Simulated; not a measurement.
# WO$_{3}$: enthalpy under pressure, worked through

These are results of DFT PBE+U, scalar-relativistic, plane waves, PAW, not measurements. (420 eV cutoff, 8×8×8 k-mesh, Gaussian smearing of 0.02 eV, no spin polarisation, U_eff W 6.2 eV on d shells)

Starting point, cell and atoms relaxed:

```
CELL_PARAMETERS angstrom
3.82720 0.00000 0.00000
0.00000 3.82720 0.00000
0.00000 0.00000 3.82720
ATOMIC_POSITIONS crystal
W 0.00000 0.00000 0.00000
O 0.00000 0.00000 0.50000
O 0.00000 0.50000 0.00000
O 0.50000 0.00000 0.00000
```

Cell and atoms were relaxed at each target pressure within the start's symmetry (Pm-3m), at zero temperature; other phases can be more stable under pressure. H = E + PV with P the target; E is the free energy at the smearing used, whose derivative the pressure is, per atom and counted from zero pressure.

Spin-orbit coupling is left out, which matters for the bands and energies of heavy elements.

```
P (GPa) V (Å³/atom) E − E0 (meV) H − H0 (meV)
      0       14.015           0.0           0.0
      1       13.954           0.1          87.2
      4       13.785           2.9         347.0
     12       13.385          22.5        1025.0
     25       12.838          84.9        2088.1
     50       12.037         269.2        4025.7
     90       11.127         659.9        6910.5
```

Question: Thermodynamics gives dH/dP = V along a relaxed path. Integrate V over P by the trapezoid rule and compare with the computed enthalpies.

Answer: With 1 eV/Å³ = 160.22 GPa, each step adds the mean volume times ΔP / 160.22:
```
P (GPa)  ∫V dP (meV) H − H0 (meV) difference (meV)
      1         87.3          87.2               0.1
      4        347.0         347.0               0.0
     12       1025.3        1025.0               0.3
     25       2089.1        2088.1               1.0
     50       4029.9        4025.7               4.2
     90       6921.5        6910.5              10.9
```

V(P) curves upward, so the trapezoid rule runs high; integrating a smooth curve through the same points puts that excess at about 11.3 meV at 90 GPa, against the 10.9 meV found.

Question: At 90 GPa, how much of the enthalpy change is stored energy and how much is the PV term?

Answer: E rises by 660 meV/atom and PV is 90 × 11.127 / 160.22 = 6251 meV/atom, so PV makes 90 % of ΔH. So between rival structures at high pressure a small difference in volume can outweigh the difference in energy: 1 % of this volume is worth 62.5 meV/atom at this pressure.

Question: What bulk modulus do the lowest pressures give?

Answer: From the pressures that the runs reached, -1.04 GPa (14.078 Å³) and 1.04 GPa (13.954 Å³), B = −ΔP/Δln V = 2.08 / 0.0089 = 235 GPa, a mean over that range.

Question: The gap is 1.051 eV at -1.04 GPa and 1.070 eV at 1.04 GPa. What pressure coefficient and volume deformation potential follow?

Answer: dE_g/dP = 8.9 meV/GPa, and a_V = dE_g/d ln V = −B dE_g/dP = -2.09 eV. A gap that closes or barely moves under pressure is usual where the conduction edge lies away from the zone centre, has d character, or where the bands broaden faster than they shift. If the edges move to other points of the zone within the range, this is a mean of two slopes. Gaps are Kohn–Sham gaps over the whole zone.

This form isn't the usual stable structure of the compound.

Cost: 16 of the runs behind this (inputs of 4 atoms) took 5.8 to 30 s of wall time each (median 18 s), on one thread of various AMD EPYC and Arm Neoverse processors. For example: PBE+U cell relaxation, 21 s. Launch command: `dft run input.yaml --threads 1 --pin off --max-ram 2560MiB --backend cpu --events-out ev --progress --plain --runs-dir out`. The hosts were shared with other jobs. The program was a development build.
